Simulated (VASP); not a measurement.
# CaMn2P2 in VASP: the effect of strain

Crystal: CaMn2P2.

```
Mn Ca P
1.0
     3.64277    0.00000    0.00000
    -1.82139    3.15473    0.00000
     0.00000    0.00000    6.78174
Mn Ca P
2 1 2
Direct
  0.66667 0.33333 0.38335
  0.33333 0.66667 0.61665
  0.00000 0.00000 0.00000
  0.33333 0.66667 0.28199
  0.66667 0.33333 0.71801
```

The cell is a database's computed one.

The cell isn't the ideal one: strain = -0.04.

Alike in all runs:

| Property | Result |
| --- | --- |
| Program | VASP 6.6.1 |
| Task | single point |
| Functional | PBE |
| Potentials or basis | VASP PAW PBE potentials, release 64 (Mn_pv, Ca_sv, P) |
| Cutoff | 520 eV |
| k mesh | 6 × 6 × 3 |
| Occupations | fermi-dirac, width 0.05 eV |
| Spin | collinear spin, ferromagnetic start |
| Starting moments | [4.0, 4.0, 0.0, 0.0, 0.0] μB |
| Strain kind | biaxial_xy |
| Further INCAR settings | ALGO = Normal; EDIFF = 1e-06; NBANDS = 35 |

Question: One run gave: pressure -5.4 GPa; moment 4.67 μB; largest force 0.29 eV/Å. Which strain did it use?
A. -0.01
B. -0.02
C. 0.04
D. 0.01
E. 0.02

Answer: C.

```tsv
strain	pressure (GPa)	moment (μB)	largest force (eV/Å)
-0.04	8.8	3.30	0.27
-0.02	3.8	3.63	0.19
-0.01	1.6	3.73	0.13
0	-0.4	3.86	0.06
0.01	-1.9	4.07	0.05
0.02	-3.1	4.31	0.15
0.04	-5.4	4.67	0.29
```

Caveats: only a ferromagnetic start was run, and an antiferromagnetic order may lie lower in energy.

Timing: 7 timed runs behind this (PBE single point; inputs of 5 atoms) took 82 s to 1.8 min of wall time each (median 86 s), on one MPI rank of Intel Xeon Platinum 8375C (Ice Lake). Launch command: `mpirun -np 1 vasp_std > vasp.out`. The hosts were shared with other jobs, which can slow a run.
